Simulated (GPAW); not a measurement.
# BaO (Fm-3m) in GPAW: a series of runs

One crystal, BaO, is run at these levels: PBE, LDA; tasks: dielectric tensor, G0W0 quasiparticle levels.

Program: GPAW 26.7.0. These are calculated values, not measurements. Logs are shortened: lines on timing, memory, paths and dates and some standing lists are left out, and cuts for length are marked. The log counts tension as positive stress, the text compression.

### Step 1. The structure

It takes space group Fm-3m (No. 225, cubic). The conventional cell has a = 5.388 Å, b = 5.388 Å, c = 5.388 Å, α = 90.00°, β = 90.00°, γ = 90.00°. Around Ba (site symmetry m-3m) lie 6 O at 2.69 Å. Around O (site symmetry m-3m) lie 6 Ba at 2.69 Å.

### Step 2. Dielectric tensor, PBE

run.py reads:

```python
import numpy as np
from ase import Atoms
from ase.dft.bandgap import bandgap
from ase.io import write
from gpaw import GPAW, PW
from gpaw.response.df import DielectricFunction

atoms = Atoms(['Ba', 'O'],
              cell=[[0.0, 2.693861799, 2.693861799],
                    [2.693861799, 0.0, 2.693861799],
                    [2.693861799, 2.693861799, 0.0]],
              scaled_positions=[[0.0, 0.0, 0.0],
                                [0.5, 0.5, 0.5]],
              pbc=True)

calc = GPAW(mode=PW(600),
            xc='PBE',
            kpts={'size': (7, 7, 7), 'gamma': True},
            occupations={'name': 'fermi-dirac', 'width': 0.001},
            nbands=16,
            convergence={'density': 1e-06},
            maxiter=150,
            txt='gpaw.txt')
atoms.calc = calc
energy = atoms.get_potential_energy()
calc.write('gs.gpw')
write('result.traj', atoms)
print(f'Energy: {energy:.6f} eV')
print('Fermi level:', round(calc.get_fermi_level(), 4), 'eV')
print(f'Gap: {bandgap(calc)[0]:.4f} eV, direct: {bandgap(calc, direct=True)[0]:.4f} eV')

for size in [(19, 19, 19)]:
    name = 'x'.join(str(n) for n in size)
    dense = calc.fixed_density(kpts={'size': size, 'gamma': True},
                               nbands=34, convergence={'bands': 28, 'eigenstates': 1e-7},
                               update_fermi_level=True, txt=f'dense-{name}.txt')
    dense.write(f'{name}.gpw', mode='all')
    df = DielectricFunction(f'{name}.gpw', frequencies=np.array([0.0]), hilbert=False, eta=0.001,
                            ecut=80, nbands=28, intraband=False, txt=f'df-{name}.txt')
    for xc in ['RPA']:
        for direction in ['x', 'y', 'z', [0, 1, 1], [1, 0, 1], [1, 1, 0]]:
            e0, e = df.get_macroscopic_dielectric_constant(xc=xc, direction=direction)
            print(f'{name} {xc} {direction}: {e0:.4f} without, {e:.4f} with local fields')
```

Potentials or basis: GPAW PAW data sets (gpaw-data 1.2.1), pw.

The run is started by

```
$ OMP_NUM_THREADS=1 python run.py
```

gpaw.txt:

```text
__  _  _
 | _ |_)|_||  |
 |__||  | ||/\| - 26.7.0

Input parameters:
  mode=PW(ecut=600.0),
  convergence={'density': 1e-06},
  kpts=MonkhorstPack(size=(7, 7, 7), gamma=True),
  maxiter=150,
  nbands=16,
  occupations=Occupations(name='fermi-dirac', width=0.001),
  xc=XC(name='PBE')

Diagonalizing LCAO Hamiltonian
Converting LCAO to pw mode

               O

       Ba

Atoms  # Å, Bohr magnetons
|   | symbol |        x |        y |        z |    initial magnetic moments |
|---|--------|----------|----------|----------|-----------------------------|
| 0 |     Ba | 0.000000 | 0.000000 | 0.000000 | ( 0.0000,  0.0000,  0.0000) |
| 1 |      O | 2.693862 | 2.693862 | 2.693862 | ( 0.0000,  0.0000,  0.0000) |

Unit cell  # Å
| periodic |        x |        y |        z |  lengths |    angles |
|----------|----------|----------|----------|----------|-----------|
|      yes | 0.000000 | 2.693862 | 2.693862 | 3.809696 | 60.000000 |
|      yes | 2.693862 | 0.000000 | 2.693862 | 3.809696 | 60.000000 |
|      yes | 2.693862 | 2.693862 | 0.000000 | 3.809696 | 60.000000 |

Number of symmetries: 48
Symmetry operations  # r_c * U_cc + t_c -> r_c
|    | kind |            matrix            |
|----|------|------------------------------|
|  0 |  σ   |  1, 0, 0,  1, 0,-1,  1,-1, 0 |
|  1 |  C2  |  1, 0, 0,  1,-1, 0,  1, 0,-1 |
|  2 |  E   |  1, 0, 0,  0, 1, 0,  0, 0, 1 |
|  3 |  σ   |  1, 0, 0,  0, 0, 1,  0, 1, 0 |
|  4 |  C4  |  1, 0,-1,  1, 0, 0,  1,-1, 0 |
|  5 |  S6  |  1, 0,-1,  1,-1, 0,  1, 0, 0 |
|  6 |  σ   |  1, 0,-1,  0, 1,-1,  0, 0,-1 |
|  7 |  C3  |  1, 0,-1,  0, 0,-1,  0, 1,-1 |
|  8 |  S6  |  1,-1, 0,  1, 0, 0,  1, 0,-1 |
|  9 |  C4  |  1,-1, 0,  1, 0,-1,  1, 0, 0 |
| 10 |  C3  |  1,-1, 0,  0,-1, 1,  0,-1, 0 |
| 11 |  σ   |  1,-1, 0,  0,-1, 0,  0,-1, 1 |
| 12 |  σ   |  0, 1, 0,  1, 0, 0,  0, 0, 1 |
| 13 |  C4  |  0, 1, 0,  0, 1,-1, -1, 1, 0 |
| 14 |  C3  |  0, 1, 0,  0, 0, 1,  1, 0, 0 |
| 15 |  S6  |  0, 1, 0, -1, 1, 0,  0, 1,-1 |
| 16 |  C2  |  0, 1,-1,  1, 0,-1,  0, 0,-1 |
| 17 |  σ   |  0, 1,-1,  0, 1, 0, -1, 1, 0 |
| 18 |  S4  |  0, 1,-1,  0, 0,-1,  1, 0,-1 |
| 19 |  C4  |  0, 1,-1, -1, 1, 0,  0, 1, 0 |
| 20 |  C3  |  0, 0, 1,  1, 0, 0,  0, 1, 0 |
| 21 |  σ   |  0, 0, 1,  0, 1, 0,  1, 0, 0 |
| 22 |  S6  |  0, 0, 1,  0,-1, 1, -1, 0, 1 |
| 23 |  C4  |  0, 0, 1, -1, 0, 1,  0,-1, 1 |
| 24 |  S4  |  0, 0,-1,  1, 0,-1,  0, 1,-1 |
| 25 |  C3  |  0, 0,-1,  0, 1,-1,  1, 0,-1 |
| 26 |  C2  |  0, 0,-1,  0,-1, 0, -1, 0, 0 |
| 27 |  S6  |  0, 0,-1, -1, 0, 0,  0,-1, 0 |
| 28 |  S4  |  0,-1, 1,  1,-1, 0,  0,-1, 0 |
| 29 |  C4  |  0,-1, 1,  0, 0, 1, -1, 0, 1 |
| 30 |  C2  |  0,-1, 1,  0,-1, 0,  1,-1, 0 |
| 31 |  σ   |  0,-1, 1, -1, 0, 1,  0, 0, 1 |
| 32 |  C3  |  0,-1, 0,  1,-1, 0,  0,-1, 1 |
| 33 |  S6  |  0,-1, 0,  0, 0,-1, -1, 0, 0 |
| 34 |  S4  |  0,-1, 0,  0,-1, 1,  1,-1, 0 |
| 35 |  C2  |  0,-1, 0, -1, 0, 0,  0, 0,-1 |
| 36 |  C2  | -1, 1, 0,  0, 1, 0,  0, 1,-1 |
| 37 |  S6  | -1, 1, 0,  0, 1,-1,  0, 1, 0 |
| 38 |  S4  | -1, 1, 0, -1, 0, 1, -1, 0, 0 |
| 39 |  C3  | -1, 1, 0, -1, 0, 0, -1, 0, 1 |
| 40 |  S6  | -1, 0, 1,  0, 0, 1,  0,-1, 1 |
| 41 |  C2  | -1, 0, 1,  0,-1, 1,  0, 0, 1 |
| 42 |  C3  | -1, 0, 1, -1, 1, 0, -1, 0, 0 |
| 43 |  S4  | -1, 0, 1, -1, 0, 0, -1, 1, 0 |
| 44 |  C2  | -1, 0, 0,  0, 0,-1,  0,-1, 0 |
| 45 |  i   | -1, 0, 0,  0,-1, 0,  0, 0,-1 |
| 46 |  σ   | -1, 0, 0, -1, 1, 0, -1, 0, 1 |
| 47 |  C2  | -1, 0, 0, -1, 0, 1, -1, 1, 0 |

BZ-sampling:
  Number of BZ points: 343
  Number of IBZ points: 20

  Monkhorst-Pack size: [7, 7, 7]
  Monkhorst-Pack shift: [0, 0, 0]

K-points  # in reciprocal-cell coordinates
|     |                                coordinates |     weight |
|-----|--------------------------------------------|------------|
|   0 | (  0.00000000,   0.00000000,   0.00000000) | 0.00291545 |
|   1 | (  0.14285714,   0.14285714,   0.00000000) | 0.01749271 |
|   2 | (  0.14285714,   0.14285714,   0.14285714) | 0.02332362 |
|   3 | (  0.28571429,   0.14285714,   0.14285714) | 0.03498542 |
|   4 | (  0.28571429,   0.28571429,   0.00000000) | 0.01749271 |
|   5 | (  0.28571429,   0.28571429,   0.14285714) | 0.06997085 |
|   6 | (  0.28571429,   0.28571429,   0.28571429) | 0.02332362 |
|   7 | (  0.42857143,  -0.28571429,  -0.28571429) | 0.03498542 |
|   8 | (  0.42857143,   0.28571429,  -0.42857143) | 0.13994169 |
|   9 | (  0.42857143,   0.28571429,  -0.28571429) | 0.06997085 |
| ... |                                            |            |
|  19 | (  0.42857143,   0.42857143,   0.42857143) | 0.02332362 |

Plane wave coefficients: 1317
Cutoff: 600.0 eV

Spin-components: 1 (collinear spins)
Bands:           16
Projectors:      11
Spin-degeneracy: 2
Datatype:        complex128

Parallelization:
  kpt:    1
  domain: 1
  band:   1

Density:
  Valence electrons: 16.0
  Components: 1
  Grid points: [24 24 24]
  Charge: 0.0  # |e|

Potential:
  Grid points: [24 24 24]

species:
  Ba:
    name:    Barium
    Z:       56.0
    valence: 10
    core:    46
    charge:  0.0  # [|e|]
    compensation charges:
      type: gauss
      rc: 0.37  # [Å]
      lmax: 2
    cutoffs:
      filter: 2.06  # [Å]
      core: 2.33  # [Å]
    projectors
    | kind |    occ | energy [eV] | rcut [Å] |
    |------|--------|-------------|----------|
    |   5s |  2.000 |     -33.644 |    1.164 |
    |   6s |  2.000 |      -3.229 |    1.164 |
    |   5p |  6.000 |     -18.744 |    1.164 |
    |    p |        |       0.000 |    1.164 |
    |    d |        |       0.000 |    1.164 |
    |    d |        |      27.211 |    1.164 |

    Using partial waves for Ba as LCAO basis

  O:
    name:    Oxygen
    Z:       8.0
    valence: 6
    core:    2
    charge:  0.0  # [|e|]
    compensation charges:
      type: gauss
      rc: 0.21  # [Å]
      lmax: 2
    cutoffs:
      filter: 1.17  # [Å]
      core: 0.83  # [Å]
    projectors
    | kind |    occ | energy [eV] | rcut [Å] |
    |------|--------|-------------|----------|
    |   2s |  2.000 |     -23.961 |    0.688 |
    |   2p |  4.000 |      -9.029 |    0.598 |
    |    s |        |       3.251 |    0.688 |
    |    p |        |      18.182 |    0.598 |
    |    d |        |       0.000 |    0.619 |

    Using partial waves for O as LCAO basis

Reference energy: -223318.694812  # eV

eigensolver:
  PPCG
  Converge bands: occupied
  niter=2

density mixing:
  MSR1-Mixer
  Pratt-step length: 0.05
  Maximum mixing coefficient: 0.75
  Old densities: 10
  SVD Regularization: 0.005
  Good broyden scale: 1.0
  Trust region scale: 1.0
  Backstep threshold: 4.0
  History deletion threshold: 6.0
  Fourier metric: weight=20.0, sigma=0.015

occupation numbers:
  Fermi-Dirac:
    width: 0.0010  # eV

poisson solver:
  ecut: 4800.0  # eV

xc functional:
  name: PBE with 2 nearest neighbor stencil

convergence criteria:
- Maximum integral of absolute [dens]ity change: 1e-06 electrons / valence electron
- Maximum [total energy] change in last 3 cyles: 0.0005 eV / valence electron
- Maximum integral of absolute [eigenst]ate change: 4e-08 eV^2 / valence electron
maximum number of iterations: 150

SCF iterations
|iter     | |      energy | eigst |  dens |
|---------|-|-------------|-------|-------|
|iter:   1| |  -13.670666 | +0.28 |       |
|iter:   2| |  -13.092268 | -2.05 | -0.89 |
|iter:   3| |  -11.834630 | -1.29 | -0.95 |
|iter:   4| |  -11.798232 | -2.40 | -1.40 |
|iter:   5| |  -11.800227 | -3.17 | -1.64 |
|iter:   6| |  -11.799462c| -4.30 | -2.40 |
|iter:   7| |  -11.799627c| -4.78 | -2.81 |
|iter:   8| |  -11.799627c| -6.54 | -3.48 |
|iter:   9| |  -11.799627c| -7.37 | -4.13 |
|iter:  10| |  -11.799627c| -7.97c| -4.91 |
|iter:  11| |  -11.799627c| -8.56c| -5.38 |
|iter:  12| |  -11.799627c| -9.76c| -6.34c|

Converged in 12 steps
Energy contributions relative to reference atoms: (reference = -223318.694812)

Energy contributions:
  Kinetic:          21.329734
  Coulomb:         -17.294588
  Zero:              0.090939
  External:          0.000000
  Xc:              -15.925712
  Entropy:          -0.000000
  Spinorbit:         0.000000
  ----------------------------
  Free energy:     -11.799627
  Extrapolated:    -11.799627

dipole moment: (-32.609677, -32.609677, -32.609677)  # |e|*Ang

Fermi level: 8.923
Eigenvalues  # (at kpt = [0.000, 0.000, 0.000])
| band index |      eig [eV] | occ [0-2] |
|------------|---------------|-----------|
|          0 |       -17.726 |     2.000 |
|          1 |        -7.053 |     2.000 |
|          2 |        -2.083 |     2.000 |
|          3 |        -2.083 |     2.000 |
|          4 |        -2.083 |     2.000 |
|          5 |         7.587 |     2.000 |
[... 8 lines left out ...]
|         14 |        17.874 |     0.000 |
|         15 |        27.349 |     0.000 |

Gap: 1.829 eV
Transition (v -> c):
  (s=0, k=15, n=7, [0.43, 0.43, -0.14]) -> (s=0, k=16, n=8, [0.43, 0.43, 0.00])
Direct/indirect transitions are different
Direct gap: 2.035 eV
Transition at: (s=0, k=16, n=7, [0.43, 0.43, 0.00])
# Writing to gs.gpw (mode='')
```

It took 3.2 min on 1 thread of Arm Neoverse V2, shared host; peak memory 0.52 GiB.

What came out:

```yaml
Free_energy: -11.7996 eV
Band_gap_on_the_k_mesh: 1.83 eV, indirect (least direct gap 2.04 eV)
Electronic_dielectric_tensor_diagonal: 4.12
```

Electronic dielectric tensor:
```
4.12 0.00 0.00
0.00 4.12 0.00
0.00 0.00 4.12
```

Caveat: the long-wavelength limit can be off by a per cent or two; spin-orbit coupling is left out, which moves the levels of the heavy elements; an odd mesh through Γ misses points on the zone boundary, where band edges often lie.

### Step 3. Dielectric tensor, PBE

This run uses another cell than the first one, of 19.97 Å³/atom, 1.021 times its volume.

Edit run.py of step 2 so:

```diff
@@ -8,5 +8,5 @@
 atoms = Atoms(['Ba', 'O'],
-              cell=[[0.0, 2.693861799, 2.693861799],
-                    [2.693861799, 0.0, 2.693861799],
-                    [2.693861799, 2.693861799, 0.0]],
+              cell=[[0.0, 2.7128332818, 2.7128332818],
+                    [2.7128332818, 0.0, 2.7128332818],
+                    [2.7128332818, 2.7128332818, 0.0]],
               scaled_positions=[[0.0, 0.0, 0.0],
```

Potentials or basis: GPAW PAW data sets (gpaw-data 1.2.1), pw.

The run is started by

```
$ OMP_NUM_THREADS=1 python run.py
```

gpaw.txt:

```text
__  _  _
 | _ |_)|_||  |
 |__||  | ||/\| - 26.7.0

Input parameters:
  mode=PW(ecut=600.0),
  convergence={'density': 1e-06},
  kpts=MonkhorstPack(size=(7, 7, 7), gamma=True),
  maxiter=150,
  nbands=16,
  occupations=Occupations(name='fermi-dirac', width=0.001),
  xc=XC(name='PBE')

Diagonalizing LCAO Hamiltonian
Converting LCAO to pw mode

               O

       Ba

Atoms  # Å, Bohr magnetons
|   | symbol |        x |        y |        z |    initial magnetic moments |
|---|--------|----------|----------|----------|-----------------------------|
| 0 |     Ba | 0.000000 | 0.000000 | 0.000000 | ( 0.0000,  0.0000,  0.0000) |
| 1 |      O | 2.712833 | 2.712833 | 2.712833 | ( 0.0000,  0.0000,  0.0000) |

Unit cell  # Å
| periodic |        x |        y |        z |  lengths |    angles |
|----------|----------|----------|----------|----------|-----------|
|      yes | 0.000000 | 2.712833 | 2.712833 | 3.836526 | 60.000000 |
|      yes | 2.712833 | 0.000000 | 2.712833 | 3.836526 | 60.000000 |
|      yes | 2.712833 | 2.712833 | 0.000000 | 3.836526 | 60.000000 |

Number of symmetries: 48
Symmetry operations  # r_c * U_cc + t_c -> r_c
|    | kind |            matrix            |
|----|------|------------------------------|
|  0 |  σ   |  1, 0, 0,  1, 0,-1,  1,-1, 0 |
|  1 |  C2  |  1, 0, 0,  1,-1, 0,  1, 0,-1 |
|  2 |  E   |  1, 0, 0,  0, 1, 0,  0, 0, 1 |
|  3 |  σ   |  1, 0, 0,  0, 0, 1,  0, 1, 0 |
|  4 |  C4  |  1, 0,-1,  1, 0, 0,  1,-1, 0 |
|  5 |  S6  |  1, 0,-1,  1,-1, 0,  1, 0, 0 |
|  6 |  σ   |  1, 0,-1,  0, 1,-1,  0, 0,-1 |
|  7 |  C3  |  1, 0,-1,  0, 0,-1,  0, 1,-1 |
|  8 |  S6  |  1,-1, 0,  1, 0, 0,  1, 0,-1 |
|  9 |  C4  |  1,-1, 0,  1, 0,-1,  1, 0, 0 |
| 10 |  C3  |  1,-1, 0,  0,-1, 1,  0,-1, 0 |
| 11 |  σ   |  1,-1, 0,  0,-1, 0,  0,-1, 1 |
| 12 |  σ   |  0, 1, 0,  1, 0, 0,  0, 0, 1 |
| 13 |  C4  |  0, 1, 0,  0, 1,-1, -1, 1, 0 |
| 14 |  C3  |  0, 1, 0,  0, 0, 1,  1, 0, 0 |
| 15 |  S6  |  0, 1, 0, -1, 1, 0,  0, 1,-1 |
| 16 |  C2  |  0, 1,-1,  1, 0,-1,  0, 0,-1 |
| 17 |  σ   |  0, 1,-1,  0, 1, 0, -1, 1, 0 |
| 18 |  S4  |  0, 1,-1,  0, 0,-1,  1, 0,-1 |
| 19 |  C4  |  0, 1,-1, -1, 1, 0,  0, 1, 0 |
| 20 |  C3  |  0, 0, 1,  1, 0, 0,  0, 1, 0 |
| 21 |  σ   |  0, 0, 1,  0, 1, 0,  1, 0, 0 |
| 22 |  S6  |  0, 0, 1,  0,-1, 1, -1, 0, 1 |
| 23 |  C4  |  0, 0, 1, -1, 0, 1,  0,-1, 1 |
| 24 |  S4  |  0, 0,-1,  1, 0,-1,  0, 1,-1 |
| 25 |  C3  |  0, 0,-1,  0, 1,-1,  1, 0,-1 |
| 26 |  C2  |  0, 0,-1,  0,-1, 0, -1, 0, 0 |
| 27 |  S6  |  0, 0,-1, -1, 0, 0,  0,-1, 0 |
| 28 |  S4  |  0,-1, 1,  1,-1, 0,  0,-1, 0 |
| 29 |  C4  |  0,-1, 1,  0, 0, 1, -1, 0, 1 |
| 30 |  C2  |  0,-1, 1,  0,-1, 0,  1,-1, 0 |
| 31 |  σ   |  0,-1, 1, -1, 0, 1,  0, 0, 1 |
[... 93 lines left out ...]
    core:    2
    charge:  0.0  # [|e|]
    compensation charges:
      type: gauss
      rc: 0.21  # [Å]
      lmax: 2
    cutoffs:
      filter: 1.17  # [Å]
      core: 0.83  # [Å]
    projectors
    | kind |    occ | energy [eV] | rcut [Å] |
    |------|--------|-------------|----------|
    |   2s |  2.000 |     -23.961 |    0.688 |
    |   2p |  4.000 |      -9.029 |    0.598 |
    |    s |        |       3.251 |    0.688 |
    |    p |        |      18.182 |    0.598 |
    |    d |        |       0.000 |    0.619 |

    Using partial waves for O as LCAO basis

Reference energy: -223318.694812  # eV

eigensolver:
  PPCG
  Converge bands: occupied
  niter=2

density mixing:
  MSR1-Mixer
  Pratt-step length: 0.05
  Maximum mixing coefficient: 0.75
  Old densities: 10
  SVD Regularization: 0.005
  Good broyden scale: 1.0
  Trust region scale: 1.0
  Backstep threshold: 4.0
  History deletion threshold: 6.0
  Fourier metric: weight=20.0, sigma=0.015

occupation numbers:
  Fermi-Dirac:
    width: 0.0010  # eV

poisson solver:
  ecut: 4800.0  # eV

xc functional:
  name: PBE with 2 nearest neighbor stencil

convergence criteria:
- Maximum integral of absolute [dens]ity change: 1e-06 electrons / valence electron
- Maximum [total energy] change in last 3 cyles: 0.0005 eV / valence electron
- Maximum integral of absolute [eigenst]ate change: 4e-08 eV^2 / valence electron
maximum number of iterations: 150

SCF iterations
|iter     | |      energy | eigst |  dens |
|---------|-|-------------|-------|-------|
|iter:   1| |  -13.706535 | +0.29 |       |
|iter:   2| |  -13.128930 | -2.08 | -0.89 |
|iter:   3| |  -11.883872 | -1.29 | -0.95 |
|iter:   4| |  -11.847391 | -2.40 | -1.40 |
|iter:   5| |  -11.849446 | -3.15 | -1.63 |
|iter:   6| |  -11.848656c| -4.28 | -2.39 |
|iter:   7| |  -11.848832c| -4.75 | -2.80 |
|iter:   8| |  -11.848831c| -6.51 | -3.47 |
|iter:   9| |  -11.848832c| -7.33 | -4.11 |
|iter:  10| |  -11.848832c| -7.93c| -4.89 |
|iter:  11| |  -11.848832c| -8.52c| -5.36 |
|iter:  12| |  -11.848832c| -9.72c| -6.32c|

Converged in 12 steps
Energy contributions relative to reference atoms: (reference = -223318.694812)

Energy contributions:
  Kinetic:          19.454681
  Coulomb:         -15.825093
  Zero:              0.093674
  External:          0.000000
  Xc:              -15.572092
  Entropy:          -0.000000
  Spinorbit:         0.000000
  ----------------------------
  Free energy:     -11.848832
  Extrapolated:    -11.848832

dipole moment: (-32.837291, -32.837291, -32.837291)  # |e|*Ang

Fermi level: 8.588
Eigenvalues  # (at kpt = [0.000, 0.000, 0.000])
| band index |      eig [eV] | occ [0-2] |
|------------|---------------|-----------|
|          0 |       -17.987 |     2.000 |
|          1 |        -7.270 |     2.000 |
|          2 |        -2.397 |     2.000 |
|          3 |        -2.397 |     2.000 |
|          4 |        -2.397 |     2.000 |
|          5 |         7.364 |     2.000 |
[... 8 lines left out ...]
|         14 |        17.600 |     0.000 |
|         15 |        26.882 |     0.000 |

Gap: 1.913 eV
Transition (v -> c):
  (s=0, k=15, n=7, [0.43, 0.43, -0.14]) -> (s=0, k=16, n=8, [0.43, 0.43, 0.00])
Direct/indirect transitions are different
Direct gap: 2.112 eV
Transition at: (s=0, k=16, n=7, [0.43, 0.43, 0.00])
# Writing to gs.gpw (mode='')
```

stdout:

```text
Energy: -11.848832 eV
Fermi level: 8.5883 eV
Gap: 1.9135 eV, direct: 2.1121 eV
19x19x19 RPA x: 4.4957 without, 4.0973 with local fields
19x19x19 RPA y: 4.4957 without, 4.0973 with local fields
19x19x19 RPA z: 4.4957 without, 4.0973 with local fields
19x19x19 RPA [0, 1, 1]: 4.4957 without, 4.0973 with local fields
19x19x19 RPA [1, 0, 1]: 4.4957 without, 4.0973 with local fields
19x19x19 RPA [1, 1, 0]: 4.4957 without, 4.0973 with local fields
```

df-19x19x19.txt:

```text
FrequencyGridDescriptor(from 0.000 to 0.000 eV, 1 points)
FrequencyGridDescriptor(from 0.000 to 0.000 eV, 1 points)

Calculating chi0 body with:
    Ground state adapter containing:
    Number of spins: 1
    Number of kpoints: 6859
    Number of irreducible kpoints: 220
    Number of completely occupied states: 8
    Number of partially occupied states: 8

    Linear response parametrization:
    q_c: [0.0, 0.0, 0.0]
    Number of frequency points: 1
    Planewave cutoff: 80.0
    Number of bands: 28
    Number of planewaves: 59
    Broadening (eta): 0.001

Integrating chi0 body.

Symmetries of q_c:
    Direct symmetries (Uq -> q): 48
    Indirect symmetries (TUq -> q): 0
In total 48 allowed symmetries.

Integral kind: response function

Calculating chi0 optical extensions with:
    Ground state adapter containing:
    Number of spins: 1
    Number of kpoints: 6859
    Number of irreducible kpoints: 220
    Number of completely occupied states: 8
    Number of partially occupied states: 8

    Linear response parametrization:
    Number of frequency points: 1
    Planewave cutoff: 80.0
    Number of bands: 28
    Number of planewaves: 59
    Broadening (eta): 0.001
Integrating chi0 head and wings.

Symmetries of q_c:
    Direct symmetries (Uq -> q): 48
    Indirect symmetries (TUq -> q): 0
In total 48 allowed symmetries.

Integral kind: response function wings

Finished calculating chi0
```

It took 3.5 min on 1 thread of Arm Neoverse V2, shared host; peak memory 0.52 GiB.

What came out:

| Quantity | Value |
| --- | --- |
| Free energy | -11.8488 eV |
| Band gap on the k mesh | 1.91 eV, indirect (least direct gap 2.11 eV) |
| Electronic dielectric tensor (diagonal) | 4.10 |

Electronic dielectric tensor:
```
4.10 0.00 0.00
0.00 4.10 0.00
0.00 0.00 4.10
```

Caveat: the long-wavelength limit can be off by a per cent or two; spin-orbit coupling is left out, which moves the levels of the heavy elements; an odd mesh through Γ misses points on the zone boundary, where band edges often lie.

(Part 1 of 3 ends here.)
